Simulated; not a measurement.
# Zr2Cu (I4/mmm): equation of state, part 2 of 2

### Step 5. Single point, PBE, 19.34 Å³/atom

The input, input.yaml:

```yaml
crystal:
  lattice:
    - [-1.6108360691, 1.6108360691, 5.5890778568]
    - [1.6108360691, -1.6108360691, 5.5890778568]
    - [1.6108360691, 1.6108360691, -5.5890778568]
  atoms:
    - { symbol: Zr, position: [0.65372506, 0.65372506, 0.0] }
    - { symbol: Zr, position: [0.34627494, 0.34627494, 0.0] }
    - { symbol: Cu, position: [0.0, 0.0, 0.0] }
hamiltonian:
  xc: pbe
  pseudopotentials: { kind: paw }
kpoints:
  mp_grid: { grid: [12, 12, 12] }
scf:
  occupations: { method: fermi_dirac, width: 0.05 }
output:
  forces: true
  stress: true
  eigenvalues: true
```

Potentials or basis: built-in PAW.

Launch:

```console
$ dft run input.yaml --threads 2 --pin off --max-ram 5120MiB --backend cpu --events-out ev --progress --plain --runs-dir out
```

Log:

```text
Warning: RAYON_NUM_THREADS=2 ignored (pool sized by the plan → 2); use --threads N
basis.fft_grid_basis auto: the FFT boxes are laid along the combinations [[1, 0, 1], [0, 1, 1], [0, 0, 1]] of the cell's own vectors, 3.222, 3.222 and 6.036 Å long. The dense box has 24×24×45 points. Along the cell's own vectors, as sized, it would have 45×45×45, 3.52 times as many. Of the 16 symmetry operations that the crystal satisfies within crystal.symmetry.tolerance (time reversal apart; of a slab, those that keep its plane) the dense box along the cell's own vectors carries 16, and the one as laid loses 12 of those. basis.fft_grid_basis: typed keeps the cell's own vectors: state it where this run's energies or levels are differenced outside the engine with another run's, or held beside a run that keeps those vectors.
Engine: dft, aarch64-unknown-linux-gnu
Pseudopotentials: kind: paw
Pseudopotential: Zr, paw, valence charge 12, recommended cutoff 420 eV (normal), Zr.paw
Pseudopotential: Cu, paw, valence charge 19, recommended cutoff 420 eV (normal), Cu.paw
Functional definition: PBE
  parameter kappa = 0.804
  parameter beta = 0.06672455060314922
  exchange = pbe_x(kappa = kappa, mu = beta*pi^2/3)
  correlation = pbe_c(beta = beta)
Crystal: 3 atoms, lattice volume = 58.010 Å³
Basis set: ecut = 420 eV, 1111 PW (Γ), FFT grids on a1+a3, a2+a3, a3, exchange–correlation on 48×48×90 points (8 copies of the dense FFT grid, shifted against one another)
Bands: 26, of which v1, the nominal top of the filled ones, is band 22 counted from 1 (21 counted from 0)
Symmetry: 16 space group operations
Space group: I4/mmm (ITA 139), of the structure as read, at distance tolerance 3.9e-5 Å
k-points: 163 of 1728
Non-local potential: Zr, projectors of the file, l = 0: 3, l = 1: 2, l = 2: 2, l = 3: 2
Non-local potential: Cu, projectors of the file, l = 0: 3, l = 1: 2, l = 2: 3, l = 3: 1
PAW form: soft (Blöchl's): semilocal exchange-correlation on the pseudo side does not see the compensation charge
PAW one-centre angular grid: Zr, 590 points (default); XC on 64 Gauss nodes
PAW one-centre angular grid: Cu, 590 points (default); XC on 64 Gauss nodes
Initial density: superposition of atomic densities (neutral atoms: chi_scale 0, normalization atom), corrected by the library's trained network
Initial wavefunctions: pseudopotential atomic-orbital guess
Functional: x = pbe(κ = 0.804, μ = 0.2195149727645171), c = pbe(β = 0.06672455060314922)
SCF iter   1: F=—  HF=-14993.290152 eV  |F-HF|=—  |Δ(HF+E_count)|=         —  Δρ=4.74e-3  dr2=1.86e-2  ethr=1.77e-3  ⟨swp⟩=3.9  Hψ=14483  notcnv=0
preconditioner: auto → Kerker (q_TF=auto, 2.595 Å⁻¹)  [metal: Δε(μ)=0.006 eV  Ē_g=4.107 eV  σ=0.050 eV  W_gap=0.03  n_scr=20 (ndim 8)  ℏωp=21.3 eV  f_vac=0.000  D(μ)=1.95/eV (n_scr^D=12)]
SCF iter   2: F=—  HF=-14993.289364 eV  |F-HF|=—  |Δ(HF+E_count)|=   7.89e-4  Δρ=2.75e-3  dr2=7.02e-3  ethr=4.33e-5  ⟨swp⟩=1.2  Hψ=5594  notcnv=0
SCF iter   3: F=—  HF=-14993.288871 eV  |F-HF|=—  |Δ(HF+E_count)|=   4.93e-4  Δρ=1.06e-3  dr2=6.45e-4  ethr=1.63e-5  ⟨swp⟩=2.2  Hψ=5952  notcnv=0
SCF iter   4: F=—  HF=-14993.288759 eV  |F-HF|=—  |Δ(HF+E_count)|=   1.11e-4  Δρ=3.70e-4  dr2=5.72e-5  ethr=1.50e-6  ⟨swp⟩=2.0  Hψ=5899  notcnv=0
SCF iter   5: F=—  HF=-14993.288752 eV  |F-HF|=—  |Δ(HF+E_count)|=   7.44e-6  Δρ=6.94e-5  dr2=2.59e-6  ethr=1.33e-7  ⟨swp⟩=2.0  Hψ=6247  notcnv=0
SCF iter   6: F=—  HF=-14993.288752 eV  |F-HF|=—  |Δ(HF+E_count)|=   9.60e-8  Δρ=1.91e-5  dr2=2.00e-7  ethr=6.02e-9  ⟨swp⟩=2.1  Hψ=5883  notcnv=0
SCF iter   7: F=-14993.288752 eV  HF=-14993.288752 eV  |F-HF|=1.22e-8  |Δ(HF+E_count)|=   2.68e-8  Δρ=3.60e-6  dr2=7.31e-9  ethr=2.33e-10  ⟨swp⟩=4.0  Hψ=14684  notcnv=0
SCF 1 converged in 7 iterations: F = -14993.288752 eV  dr2 = 7.31e-9
SCF converged after 7 iterations
Free energy (F): -14993.288752 eV
Harris-Foulkes:  -14993.288752 eV  (|F-HF|=1.22e-8)
Internal energy: -14993.272860 eV  (E = F + TS)
E sigma→0 (E₀):  -14993.280806 eV
Entropy (-TS):   -0.015892 eV (-5.297 meV/atom)
Fermi energy:    14.704416 eV
--- Per-component energies (eV) ---
  E_band       = -584.554953
  E_kinetic    = 965.426391
  E_local      = -6452.132814  (includes V_loc(G=0)·N_el)
  E_nonlocal   = 545.808815
  E_hartree    = 2730.374690
  E_xc         = -413.115919
  E_vxc        = -497.702727  (∫ρ·V_xc dr)
  E_paw        = -7567.613402  (= ΣΔE_a)
  E_vpaw       = -606.711019  (= ΣTr[D̂ρ^β])
  E_aug_tail   = 0.000324  (compensation charges beyond the density's cutoff)
  E_ewald      = -4802.020944
  E_smearing   = -0.015892  (= −TS)
  E_closure    = 0.000000  (closes the sum)
  Σ components = -14993.288752   (vs F -14993.288752, Δ=0.00e0)
--- Forces (eV/Å), atoms counted from 1 ---
  atom   1  Zr     0.00000000     0.00000000     0.06310046
  atom   2  Zr     0.00000000     0.00000000    -0.06310046
  atom   3  Cu    -0.00000000     0.00000000     0.00000000
  max |Σ_I F_I| component: 1.39e-17 eV/Å
--- Stress (GPa, compression-positive) ---
        0.847815       0.000000      -0.000000
        0.000000       0.847815       0.000000
        0.000000       0.000000       0.823343
  P = ⅓ Tr σ = 0.8397 GPa (8.397 kbar)
--- Band table (eV; the first three rows and the last of 163) ---
  k-point 0: bands = ["-98.3295", "-55.7107", "-55.7107", "-55.6429", "-34.1348", "-34.0045", "-12.4523", "-11.9783", "-11.9783", "-11.8031", "-11.7689", "-11.7689", "7.9266", "10.8851", "10.9910", "11.5509", "11.5949", "11.5949", "11.6960", "12.9750", "14.3113", "15.0278", "16.6263", "16.6263", "16.7420", "17.3726"]
  k-point 1: bands = ["-98.3295", "-55.7109", "-55.7109", "-55.6429", "-34.1248", "-34.0026", "-12.4380", "-12.0252", "-12.0129", "-11.8123", "-11.7943", "-11.7781", "8.1846", "10.9308", "11.0620", "11.4509", "11.5499", "11.6535", "11.9487", "13.1690", "14.1415", "15.0585", "16.1372", "16.3005", "16.4942", "17.3399"]
  k-point 2: bands = ["-98.3295", "-55.7114", "-55.7114", "-55.6428", "-34.0977", "-33.9973", "-12.4047", "-12.1062", "-12.1048", "-11.9210", "-11.8632", "-11.7567", "8.8929", "11.0647", "11.2301", "11.3940", "11.4573", "11.5210", "12.6473", "13.6293", "13.7329", "15.0528", "15.8501", "15.8814", "16.2683", "16.6635"]
  k-point 162: bands = ["-98.3295", "-55.7108", "-55.7108", "-55.6429", "-34.1240", "-34.0156", "-12.3056", "-11.9891", "-11.9891", "-11.9612", "-11.7575", "-11.7575", "8.9050", "10.1954", "10.7624", "10.7656", "11.5967", "11.5967", "11.6994", "13.3356", "13.7941", "14.8298", "15.7332", "15.7332", "17.5235", "18.1286"]
```

Wall time 6 s (2 threads of Arm Neoverse V1, shared host); peak memory 0.47 GiB.

What came out:

* Free energy: -14993.2888 eV
* Pressure: 0.8 GPa
* Largest force: 0.063 eV/Å
* Band gap on the k mesh: none (metal or under the smearing width)

### Step 6. Single point, PBE, 19.72 Å³/atom (volume scaled by 1.02)

input.yaml, as its differences from that of step 5:

```diff
@@ -2,5 +2,5 @@
   lattice:
-    - [-1.6108360691, 1.6108360691, 5.5890778568]
-    - [1.6108360691, -1.6108360691, 5.5890778568]
-    - [1.6108360691, 1.6108360691, -5.5890778568]
+    - [-1.6215041685, 1.6215041685, 5.6260926962]
+    - [1.6215041685, -1.6215041685, 5.6260926962]
+    - [1.6215041685, 1.6215041685, -5.6260926962]
   atoms:
```

Potentials or basis: built-in PAW.

Launch:

```console
$ dft run input.yaml --threads 2 --pin off --max-ram 5120MiB --backend cpu --events-out ev --progress --plain --runs-dir out
```

Wall time 6.1 s (2 threads of Arm Neoverse V1, shared host); peak memory 0.48 GiB.

Results (log left out):

| Item | Value |
| --- | --- |
| Free energy | -14993.2869 eV |
| Pressure | -1.3 GPa |
| Largest force | 0.084 eV/Å |
| Band gap on the k mesh | none (metal or under the smearing width) |

### Step 7. Single point, PBE, 20.11 Å³/atom (volume scaled by 1.04)

input.yaml, as its differences from that of step 6:

```diff
@@ -2,5 +2,5 @@
   lattice:
-    - [-1.6215041685, 1.6215041685, 5.6260926962]
-    - [1.6215041685, -1.6215041685, 5.6260926962]
-    - [1.6215041685, 1.6215041685, -5.6260926962]
+    - [-1.6320337114, 1.6320337114, 5.6626267893]
+    - [1.6320337114, -1.6320337114, 5.6626267893]
+    - [1.6320337114, 1.6320337114, -5.6626267893]
   atoms:
```

Launch:

```console
$ dft run input.yaml --threads 2 --pin off --max-ram 5120MiB --backend cpu --events-out ev --progress --plain --runs-dir out
```

Wall time 6.1 s (2 threads of Arm Neoverse V1, shared host); peak memory 0.48 GiB.

The run converged. Its results:

* Free energy: -14993.2703 eV
* Pressure: -3.3 GPa
* Largest force: 0.105 eV/Å
* Band gap on the k mesh: none (metal or under the smearing width)

### Step 8. Single point, PBE, 20.50 Å³/atom (volume scaled by 1.06)

input.yaml, as its differences from that of step 7:

```diff
@@ -2,5 +2,5 @@
   lattice:
-    - [-1.6320337114, 1.6320337114, 5.6626267893]
-    - [1.6320337114, -1.6320337114, 5.6626267893]
-    - [1.6320337114, 1.6320337114, -5.6626267893]
+    - [-1.6424291109, 1.6424291109, 5.6986954483]
+    - [1.6424291109, -1.6424291109, 5.6986954483]
+    - [1.6424291109, 1.6424291109, -5.6986954483]
   atoms:
```

Launch:

```console
$ dft run input.yaml --threads 2 --pin off --max-ram 5120MiB --backend cpu --events-out ev --progress --plain --runs-dir out
```

It took 6.2 s on 2 threads of Arm Neoverse V1, shared host; peak memory 0.48 GiB.

It converged, with:

```
Free energy            : -14993.2401 eV
Pressure               : -5.0 GPa
Largest force          : 0.126 eV/Å
Band gap on the k mesh : none (metal or under the smearing width)
```

### Step 9. Equation of state, PBE

Potentials or basis: built-in PAW.

This step only gathers the single runs of the series.

What came out:

| Property | Result |
| --- | --- |
| Equilibrium volume | 19.48 Å³/atom |
| Bulk modulus at fixed shape and positions | 109 GPa |
| Pressure derivative of the bulk modulus | 3.9 |

Energy against volume, from the lowest point:
```csv
volume (Å³/atom),energy (meV/atom)
18.176,33.15
18.563,15.68
18.950,4.84
19.337,0.00
19.723,0.61
20.110,6.16
20.497,16.20
```

Caveat: the cell was scaled at fixed shape and fractional positions, which overstates the stiffness of a crystal with free parameters, most of all of layers and chains.
